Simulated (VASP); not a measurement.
# AlGaP2 (P-4m2) in VASP: single point with PBE0

Aim: the single point of AlGaP2 with PBE0.

All numbers are computed with VASP 6.6.1; they aren't measurements. Logs are shortened: lines on timing, memory, paths and dates and some standing lists are left out, and cuts for length are marked.

**1. The crystal as given**

Symmetry: P-4m2, No. 115, tetragonal system. The conventional cell has a = 3.865 Å, b = 3.865 Å, c = 5.456 Å, α = 90.00°, β = 90.00°, γ = 90.00°. Al (site symmetry -4m2) has 4 P at 2.36 Å as nearest neighbours. Ga (site symmetry -4m2) has 4 P at 2.37 Å as nearest neighbours. Around P (site symmetry 2mm) lie 2 Al at 2.36 Å and 2 Ga at 2.37 Å.

The cell comes from a database or a generator and needn't be the stable form of this composition.

**2. Single point, PBE0**

Input file POSCAR:

```
AlGaP2
1.0
    3.8654920000      0.0000000000      0.0000000000
    0.0000000000      3.8654920000      0.0000000000
    0.0000000000      0.0000000000      5.4556080000
Al Ga P
1 1 2
Direct
    0.5000000000      0.5000000000      0.5000000000
    0.0000000000      0.0000000000      0.0000000000
    0.0000000000      0.5000000000      0.2503910000
    0.5000000000      0.0000000000      0.7496090000
```

Input file INCAR.step1:

```
  PREC = Accurate
  ENCUT = 520
  EDIFF = 1E-5
  ISMEAR = 0
  SIGMA = 0.01
  LREAL = F
  LASPH = T
  NELM = 100
  ALGO = Normal
  ISIF = 2
  LWAVE = T
  LCHARG = F
  NBANDS = 21
  GGA = PE
```

Input file INCAR.step2:

```
  PREC = Accurate
  ENCUT = 520
  EDIFF = 1E-6
  ISMEAR = 0
  SIGMA = 0.01
  LREAL = F
  LASPH = T
  NELM = 100
  ALGO = Normal
  ISIF = 2
  LWAVE = F
  LCHARG = F
  GGA = PE
  LHFCALC = T
  AEXX = 0.25
  PRECFOCK = Normal
  HFRCUT = -1
  NBANDS = 21
  ISTART = 1
```

Input file KPOINTS:

```
Automatic mesh
0
Gamma
  3 3 2
```

Potentials or basis: VASP PAW PBE potentials, release 64 (Al, Ga_d, P).

Launch:

```bash
$ cat potpaw_PBE.64/Al/POTCAR potpaw_PBE.64/Ga_d/POTCAR potpaw_PBE.64/P/POTCAR > POTCAR
$ cp INCAR.step1 INCAR
$ mpirun -np 1 vasp_std > vasp.out
$ cp INCAR.step2 INCAR
$ mpirun -np 1 vasp_std > vasp.out
```

OUTCAR:

```text
PREC = Accurate
   ENCUT = 520
   EDIFF = 1E-6
   ISMEAR = 0
   LREAL = F
   LASPH = T
   NELM = 100
   ISIF = 2
   GGA = PE
   LHFCALC = T
   AEXX = 0.25
   PRECFOCK = Normal
   ISTART = 1

 ion  position               nearest neighbor table
   1  0.500  0.500  0.500-   3 2.36   4 2.36   4 2.36   3 2.36
   2  0.000  0.000  0.000-   3 2.37   4 2.37   3 2.37   4 2.37
   3  0.000  0.500  0.250-   1 2.36   1 2.36   2 2.37   2 2.37
   4  0.500  0.000  0.750-   1 2.36   1 2.36   2 2.37   2 2.37

  LATTYP: Found a simple tetragonal cell.
 ALAT       =     3.8654920000
 C/A-ratio  =     1.4113618654

  Lattice vectors:

 A1 = (   3.8654920000,   0.0000000000,   0.0000000000)
 A2 = (   0.0000000000,   3.8654920000,   0.0000000000)
 A3 = (   0.0000000000,   0.0000000000,   5.4556080000)

Analysis of symmetry for initial positions (statically):
=====================================================================
 Subroutine PRICEL returns:
 Original cell was already a primitive cell.

 Routine SETGRP: Setting up the symmetry group for a
 simple tetragonal supercell.

 Subroutine GETGRP returns: Found  8 space group operations
 (whereof  8 operations were pure point group operations)
 out of a pool of 16 trial point group operations.

The static configuration has the point symmetry D_2d.

Analysis of symmetry for dynamics (positions and initial velocities):
=====================================================================
 Subroutine PRICEL returns:
 Original cell was already a primitive cell.

 Routine SETGRP: Setting up the symmetry group for a
 simple tetragonal supercell.

 Subroutine GETGRP returns: Found  8 space group operations
 (whereof  8 operations were pure point group operations)
 out of a pool of 16 trial point group operations.

The dynamic configuration has the point symmetry D_2d.

 Subroutine INISYM returns: Found  8 space group operations
 (whereof  8 operations are pure point group operations),
 and found     1 'primitive' translations

----------------------------------------------------------------------------------------

                                     Primitive cell

  volume of cell :      81.5178

  direct lattice vectors                    reciprocal lattice vectors
     3.865492000  0.000000000  0.000000000     0.258699281  0.000000000  0.000000000
     0.000000000  3.865492000  0.000000000     0.000000000  0.258699281  0.000000000
     0.000000000  0.000000000  5.455608000     0.000000000  0.000000000  0.183297627

  length of vectors
     3.865492000  3.865492000  5.455608000     0.258699281  0.258699281  0.183297627

  position of ions in fractional coordinates (direct lattice)
     0.500000000  0.500000000  0.500000000
     0.000000000  0.000000000  0.000000000
     0.000000000  0.500000000  0.250391000
     0.500000000  0.000000000  0.749609000

  ion indices of the primitive-cell ions
   primitive index   ion index
                 1           1
                 2           2
                 3           3
                 4           4

----------------------------------------------------------------------------------------

 KPOINTS: Automatic mesh

Automatic generation of k-mesh.
 Grid dimensions read from file:
 generate k-points for:    3    3    2

 Generating k-lattice:

  Cartesian coordinates                     Fractional coordinates (reciprocal lattice)
     0.086233094  0.000000000  0.000000000     0.333333333  0.000000000  0.000000000
     0.000000000  0.086233094  0.000000000     0.000000000  0.333333333  0.000000000
     0.000000000  0.000000000  0.091648813     0.000000000  0.000000000  0.500000000

  Length of vectors
     0.086233094  0.086233094  0.091648813

  Shift w.r.t. Gamma in fractional coordinates (k-lattice)
     0.000000000  0.000000000  0.000000000

 Subroutine IBZKPT returns following result:
 ===========================================

 Found      6 irreducible k-points:

 Following reciprocal coordinates:
            Coordinates               Weight
  0.000000  0.000000  0.000000      1.000000
  0.333333  0.000000  0.000000      4.000000
  0.333333  0.333333  0.000000      4.000000
  0.000000  0.000000  0.500000      1.000000
  0.333333  0.000000  0.500000      4.000000
  0.333333  0.333333  0.500000      4.000000
   k-points           NKPTS =      6   k-points in BZ     NKDIM =     18   number of bands    NBANDS=     21
   number of dos      NEDOS =    301   number of ions     NIONS =      4
   total plane-waves  NPLWV =  37800
   dimension x,y,z NGX =    30 NGY =   30 NGZ =   42
   dimension x,y,z NGXF=    60 NGYF=   60 NGZF=   84
   ions per type =               1   1   2
   NGX,Y,Z   is equivalent  to a cutoff of  12.90, 12.90, 12.80 a.u.
   NGXF,Y,Z  is equivalent  to a cutoff of  25.80, 25.80, 25.60 a.u.
 SYSTEM =  unknown system
   PREC   = accura    normal or accurate (medium, high low for compatibility)
   ISTART =      1    job   : 0-new  1-cont  2-samecut
   ICHARG =      0    charge: 1-file 2-atom 10-const
   ISPIN  =      1    spin polarized calculation?
   LNONCOLLINEAR =      F non collinear calculations
   LSORBIT =      F    spin-orbit coupling
   LASPH  =      T    aspherical Exc in radial PAW
   ENCUT  =  520.0 eV  38.22 Ry    6.18 a.u.   7.19  7.19 10.14*2*pi/ulx,y,z
   NELM   =    100;   NELMIN=  2; NELMDL=  0     # of ELM steps
   EDIFF  = 0.1E-05   stopping-criterion for ELM
   LREAL  =      F    real-space projection
   EDIFFG = 0.1E-04   stopping-criterion for IOM
   NSW    =      0    number of steps for IOM
   IBRION =     -1    ionic relax: 0-MD 1-quasi-New 2-CG
   NFREE  =      0    steps in history (QN), initial steepest desc. (CG)
   ISIF   =      2    stress and relaxation
   ISYM   =      3    0-nonsym 1-usesym 2-fastsym
   POTIM  = 0.5000    time-step for ionic-motion
   TEBEG  =    0.0;   TEEND  =   0.0 temperature during run
   PSTRESS=    0.0 pullay stress
   NELECT =      26.0000    total number of electrons
   NUPDOWN=      -1.0000    fix difference up-down
   EMIN   =  10.00;   EMAX   =-10.00  energy-range for DOS
   EFERMI =   0.00;   METHOD = LEGACY
   ISMEAR =     0;   SIGMA  =   0.01  broadening in eV -4-tet -1-fermi 0-gaus
   EFERMI_NEDOS =   21; number of points for ismear=-14 and -15
   IALGO  =     38    algorithm
   IMIX   =      1    mixing-type and parameters
     AMIX     =   0.40;   BMIX     =  1.00
     AMIX_MAG =   1.60;   BMIX_MAG =  1.00
  volume/ion in A,a.u.               =      20.38       137.53
  Fermi-wavevector in a.u.,A,eV,Ry     =   1.118532  2.113719 17.022434  1.251114
  Thomas-Fermi vector in A             =   2.255164
   LORBIT       =      0    0 simple, 1 ext, 2 COOP (PROOUT), +10 PAW based schemes
   GGA     = PE    functional components
   LHFCALC =     T    Hartree Fock is set to
   PRECFOCK=normal    Normal, Fast or Accurate (Low or Medium for compatibility)
   ENCUT4O =  -1.0   cutoff for four orbital integrals eV
   NKREDX  =     1    reduce k-point grid by
   NKREDY  =     1    reduce k-point grid by
   NKREDZ  =     1    reduce k-point grid by
   AEXX    =    0.2500 exact exchange contribution
   HFSCREEN=    0.0000 screening length (either q_TF or 0.3 A-1)
   HFSCREENC=   0.0000 screening length for correlation (either q_TF or 0.3 A-1)
   ENCUTFOCK=  -1.0 apply spherical cutoff to Coloumb kernel
   IVDW    =     0    specifies the selected vdW correction
   LEPSILON=     F    determine dielectric tensor
   LRPA    =     F    only Hartree local field effects (RPA)
 non-spin polarized calculation
 Gauss-broadening in eV      SIGMA  =   0.01
  energy-cutoff  :      520.00
  volume of cell :       81.52
 maximum number of plane-waves:      2214
 NGX is ok and might be reduce to    30
  NGX = 24; NGY = 24; NGZ = 32

 number of electron      25.9999994 magnetization

 Free energy of the ion-electron system (eV)
  ---------------------------------------------------
  ext. energy  EPLUGINS =         0.00000000
  ---------------------------------------------------
  free energy    TOTEN  =       -24.32763791 eV

  energy without entropy =      -24.32763791  energy(sigma->0) =      -24.32763791

 E-fermi :   3.8431     XC(G=0):  -7.5084

 val. band max:        3.7921780018   @ k =   0.0000   0.0000   0.0000
 cond. band min:       6.8488108019   @ k =   0.0000   0.0000   0.0000
 fundamental gap:      3.0566328001
 Fermi energy:         3.8430598054

 k-point     1 :       0.0000    0.0000    0.0000
  band No.  band energies     occupation
      1     -13.1660      2.00000
      2     -13.1032      2.00000
      3     -13.1032      2.00000
      4     -13.0509      2.00000
      5     -13.0143      2.00000
      6      -9.5285      2.00000
[... 13 lines left out ...]
     20      14.8166      0.00000
     21      14.9718      0.00000

 k-point     2 :       0.3333    0.0000    0.0000
  band No.  band energies     occupation
      1     -13.1521      2.00000
      2     -13.1211      2.00000
      3     -13.1015      2.00000
      4     -13.0401      2.00000
      5     -13.0231      2.00000
      6      -8.6454      2.00000
[... 13 lines left out ...]
     20      12.8400      0.00000
     21      13.2205      0.00000

 k-point     3 :       0.3333    0.3333    0.0000
  band No.  band energies     occupation
      1     -13.1468      2.00000
      2     -13.1379      2.00000
      3     -13.0809      2.00000
      4     -13.0347      2.00000
      5     -13.0339      2.00000
      6      -7.7808      2.00000
[... 13 lines left out ...]
     20      14.0537      0.00000
     21      14.1195      0.00000

 k-point     4 :       0.0000    0.0000    0.5000
  band No.  band energies     occupation
      1     -13.1665      2.00000
      2     -13.1035      2.00000
      3     -13.1035      2.00000
      4     -13.0500      2.00000
      5     -13.0146      2.00000
      6      -8.6764      2.00000
[... 13 lines left out ...]
     20      12.8095      0.00000
     21      12.8095      0.00000

 k-point     5 :       0.3333    0.0000    0.5000
  band No.  band energies     occupation
      1     -13.1552      2.00000
      2     -13.1223      2.00000
      3     -13.1025      2.00000
      4     -13.0381      2.00000
      5     -13.0228      2.00000
      6      -7.9604      2.00000
[... 13 lines left out ...]
     20      13.0948      0.00000
     21      13.4263      0.00000

 k-point     6 :       0.3333    0.3333    0.5000
  band No.  band energies     occupation
      1     -13.1493      2.00000
      2     -13.1394      2.00000
      3     -13.0806      2.00000
      4     -13.0341      2.00000
      5     -13.0329      2.00000
      6      -7.2540      2.00000
[... 13 lines left out ...]
     20      13.1070      0.00000
     21      13.7250      0.00000

------------------------ aborting loop because EDIFF is reached ----------------------------------------

  FORCE on cell =-STRESS in cart. coord.  units (eV):
  Direction    XX          YY          ZZ          XY          YZ          ZX
  --------------------------------------------------------------------------------------
  -------------------------------------------------------------------------------------
  Total        0.5565974      0.5565974     -0.7455087      0.0000000      0.0000000      0.0000000
  in kB       10.9395396     10.9395396    -14.6524622      0.0000000      0.0000000      0.0000000
  external PRESSURE =       2.4088723 kB  Pullay stress =       0.0000000 kB

 VOLUME and BASIS-vectors are now :
 -----------------------------------------------------------------------------
  energy-cutoff  :      520.00
  volume of cell :       81.52
      direct lattice vectors                 reciprocal lattice vectors
     3.865492000  0.000000000  0.000000000     0.258699281  0.000000000  0.000000000
     0.000000000  3.865492000  0.000000000     0.000000000  0.258699281  0.000000000
     0.000000000  0.000000000  5.455608000     0.000000000  0.000000000  0.183297627

 POSITION                                       TOTAL-FORCE (eV/Angst)
 -----------------------------------------------------------------------------------
      1.93275      1.93275      2.72780        -0.000000     -0.000000      0.000000
      0.00000      0.00000      0.00000        -0.000000      0.000000      0.000000
      0.00000      1.93275      1.36604         0.000000     -0.000000      0.077232
      1.93275      0.00000      4.08957        -0.000000     -0.000000     -0.077232
 -----------------------------------------------------------------------------------
    total drift:                               -0.000000      0.000001      0.000000

  FREE ENERGIE OF THE ION-ELECTRON SYSTEM (eV)
  ---------------------------------------------------
  free  energy   TOTEN  =       -24.3276379146 eV

  energy  without entropy=      -24.3276379146  energy(sigma->0) =      -24.32763791
```

Wall time 3.4 min (1 thread of AMD EPYC 9R14 (Zen 4), shared host); peak memory 0.17 GiB.

Results:

```
Free energy            : -24.3276 eV
Pressure               : 0.2 GPa
Largest force          : 0.077 eV/Å
Band gap on the k mesh : 3.06 eV, direct
```

Forces in eV/Å, atoms in the order of the input:
```
Al   0.000  0.000  0.000
Ga   0.000  0.000  0.000
P    0.000  0.000  0.077
P    0.000  0.000 -0.077
```

Levels at points of the mesh, in eV from the valence-band top:
```tsv
k point	band 10	band 11	band 12	band 13	band 14	band 15	band 16	band 17
(0.00, 0.00, 0.00)	-2.74	-0.08	-0.08	0.00	3.06	3.41	4.43	5.79
(0.00, 0.00, 0.50)	-1.85	-1.85	-1.56	-1.56	3.82	4.17	5.56	5.57
```

Caveat: the k mesh is coarse (spacing up to 0.58 Å⁻¹), so the values aren't converged, least of all with exact exchange; the PAW data sets were made with another functional, which shifts forces and pressure a little; an odd mesh through Γ misses points on the zone boundary, where band edges often lie.
